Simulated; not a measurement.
Runs of the program on SrFe2As2. Symmetry: I4/mmm, No. 139, tetragonal system. The conventional cell has a = 3.924 Å, b = 3.924 Å, c = 12.364 Å, α = 90.00°, β = 90.00°, γ = 90.00°. Sr (site symmetry 4/mmm) is surrounded by 8 As at 3.27 Å and 8 Fe at 3.66 Å. As (site symmetry 4mm) has 4 Fe at 2.39 Å as nearest neighbours. Fe (site symmetry -4m2) is surrounded by 4 As at 2.39 Å.

| spin | gap on the mesh (eV) | pressure (GPa) | moment (μB) | largest force (eV/Å) |
| --- | --- | --- | --- | --- |
| off | none | (a) | - | 1.59 |
| collinear, ferromagnetic start | none | -5.8 | 0.00 | 0.93 |
| collinear, ferrimagnetic start | none | -5.8 | 0.00 | 0.93 |
| collinear, random start | none | -5.8 | 0.00 | 0.93 |
| collinear, antiferromagnetic start | none | -5.8 | 0.00 | 0.93 |

Alike in all rows: task single point; level PBEsol; potentials or basis built-in PAW; cell as given; k mesh 10 × 10 × 10; cutoff (eV) 420; smearing fermi-dirac 0.05 eV.

Question: Estimate the missing entries.

Answer: (a) -9.5.

Caveats: the PAW data sets come from PBE, with cores solved anew for the run's functional, which leaves a small shift of forces and pressure; forces of over 1 eV/Å show positions far from the minimum, so gaps and moduli don't describe the material at rest (some runs); the starting moments weren't kept (some runs).

A k mesh can miss the band edges, and the runs leave out spin-orbit coupling on As, Sr.

A gap of «none» marks a metal or a gap under the smearing width.

Time and hardware: 5 timed runs behind this (PBEsol single point; inputs of 5 atoms) took 13 s to 6.1 min of wall time each (median 83 s), on 2 threads of Arm Neoverse V2. Launch command: `dft run input.yaml --threads 2 --pin off --max-ram 5632MiB --backend cpu --events-out ev --progress --plain --runs-dir out`. The hosts were shared with other jobs. The program was a development build.
